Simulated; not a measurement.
**MnRh: energy and pressure over a range of volumes**

The task here is to estimate one member of a computed series from the others.

Computed with an electronic-structure code (DFT PBE, scalar-relativistic, unless a step's input says otherwise).

**The structure to begin with**

It takes space group Pm-3m (No. 221, cubic). Conventional cell: a = 3.044 Å, b = 3.044 Å, c = 3.044 Å, α = 90.00°, β = 90.00°, γ = 90.00°. Around Mn (site symmetry m-3m) lie 8 Rh at 2.64 Å. Rh (site symmetry m-3m) has 8 Mn at 2.64 Å as nearest neighbours.

Coordinates:

```
CELL_PARAMETERS angstrom
3.04400 0.00000 0.00000
0.00000 3.04400 0.00000
0.00000 0.00000 3.04400
ATOMIC_POSITIONS crystal
Mn 0.00000 0.00000 0.00000
Rh 0.50000 0.50000 0.50000
```

Structure: COD 1522186, as refined from experiment and not relaxed.

Atoms are numbered in the order of the input: Mn1, Rh2.

Set-up of the first run:

File input.yaml:

```yaml
crystal:
  lattice:
    - [2.9823887198, 0.0, 0.0]
    - [0.0, 2.9823887198, 0.0]
    - [0.0, 0.0, 2.9823887198]
  atoms:
    - { symbol: Mn, position: [0.0, 0.0, 0.0], spin: 4.0 }
    - { symbol: Rh, position: [0.5, 0.5, 0.5] }
magnetization:
  spin_polarized: true
kpoints:
  mp_grid: { grid: [11, 11, 11] }
scf:
  occupations: { method: fermi_dirac, width: 0.03 }
hamiltonian:
  xc: pbe
  pseudopotentials: { kind: all_electron, lapw: { basis_error: 0.00025 } }
output:
  forces: true
  stress: true
  eigenvalues: true
```

Among the steps run: Volume × 0.9405, LAPW; Volume × 0.9405, PAW; Volume × 0.9405, crystal datasets; Volume × 0.97, LAPW; Volume × 0.97, PAW; Volume × 1.03, LAPW; Volume × 1.03, PAW; Volume × 1.06, LAPW; Volume × 1.06, PAW; Volume × 1.06, crystal datasets.

One table of the session follows, with a row left open; its other results are not shown here.

It belongs to the step «The equation of state». 

```
          method  volume (Å³/atom)  moment Mn1 (μB)  moment Rh2 (μB)
            LAPW            13.264                ?                ?
            LAPW            13.680             3.48             0.54
            LAPW            14.103             3.53             0.51
            LAPW            14.526             3.58             0.48
            LAPW            14.949             3.63             0.45
             PAW            13.264             3.37             0.57
             PAW            13.680             3.42             0.54
             PAW            14.103             3.47             0.51
             PAW            14.526             3.52             0.48
             PAW            14.949             3.57             0.46
crystal datasets            13.264             3.37             0.57
crystal datasets            14.103             3.47             0.51
crystal datasets            14.949             3.57             0.46
```

Q: Estimate the row for LAPW, 13.264 from the others.

**Answer.** moment Mn1 (μB): 3.44; moment Rh2 (μB): 0.58. In the column «moment Mn1 (μB)» it lies between PAW, 13.680 (3.42) and PAW, 14.103 (3.47).

Caveats from the session: Warnings in the runs' records: gradients without spin orbit, crystal datasets made.

Time and hardware: 13 timed runs behind this (inputs of 2 atoms) needed 6.4 to 42 s of wall time each (median 22 s), on one thread (processor not recorded). The program was a development build.
